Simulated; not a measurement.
**Forms of SiO2: one energy to predict**

The calculation used DFT PBE, scalar-relativistic, plane waves, PAW. All cells share a 420 eV cutoff and Γ-centred k meshes spaced at most about 0.3 Å⁻¹ (2π included). No spin polarisation.

Temperature and zero-point effects are left out. Rows are sorted by volume; energies count from the lowest form computed. Coordination counts O atoms around Si (those within 1.25 times the shortest such distance or 1.15 times the sum of covalent radii). The table shows 5 of 42 forms computed.

| row | form | source | atoms | coordination | V (Å³/atom) | gap on mesh (eV) | ΔE (meV/atom) |
| --- | --- | --- | --- | --- | --- | --- | --- |
| 1 | C2 | invented | 12 | Si 4 | 14.1 | 5.00 | 139 |
| 2 | I4_122 | invented | 12 | Si 4 | 15.2 | 4.84 | 149 |
| 3 | I-42d | COD | 6 | Si 4 | 15.5 | 5.73 | 0 |
| 4 | beta-cristobalite type, Fd-3m | COD | 6 | Si 4 | 17.3 | 5.37 | ? |
| 5 | I4/mmm | invented, matches a COD cell | 12 | Si 4 | 17.8 | 5.36 | 13 |

The cell of row 4:

```
Si O
1.0
     0.00000    3.73036    3.73036
     3.73036    0.00000    3.73036
     3.73036    3.73036    0.00000
Si O
2 4
Direct
  0.75000 0.75000 0.75000
  0.50000 0.50000 0.50000
  0.62500 0.62500 0.12500
  0.62500 0.12500 0.62500
  0.62500 0.62500 0.62500
  0.12500 0.62500 0.62500
```

**Question.** Estimate the missing energy, and say where the row ranks.

**Answer.** 16 meV/atom, which puts it level, within the accuracy, with row 5 and below row 1. Counting O atoms around Si, row 4 and the lowest form (row 3) both have Si 4. Shaken at random and relaxed again, this cell falls into a cell with space group Cc (No. 9), 15 meV/atom lower, so it is a saddle point or a shallow minimum.

The lowest form is a structure that the Crystallography Open Database (COD) lists. Another listed form, in P4_12_12, lies only 3 meV/atom higher, within the functional's error.

Kohn–Sham gaps at this level usually fall short of measured ones. Cells without such a test can be saddle points. Some structure types and database cells were kept out of the candidates from the start, so a known form may be missing.
